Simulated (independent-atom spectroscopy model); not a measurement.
## Neutron scattering length density of Ta₃S₂

Material: Ta₃S₂, density 10.977 g/cm³ (from a DFT-relaxed cell). Calculated from tabulated bound coherent scattering lengths (real part) and cross sections, with absorption scaled as 1/v; nuclear scattering only.

Wavelength 4.75 Å.

```
Scattering length density                                : 2.88 × 10⁻⁶ Å⁻²
Critical q                                               : 0.0120 Å⁻¹
Absorption coefficient                                   : 1.81 cm⁻¹
Incoherent coefficient                                   : 0.000479 cm⁻¹
N × coherent cross section (no crystal structure)        : 0.218 cm⁻¹
1/e length, absorption and incoherent                    : 5.53 mm
X-ray scattering length density at Cu Kα (rₑNΣf₁, Henke) : 72.2 × 10⁻⁶ Å⁻²
```
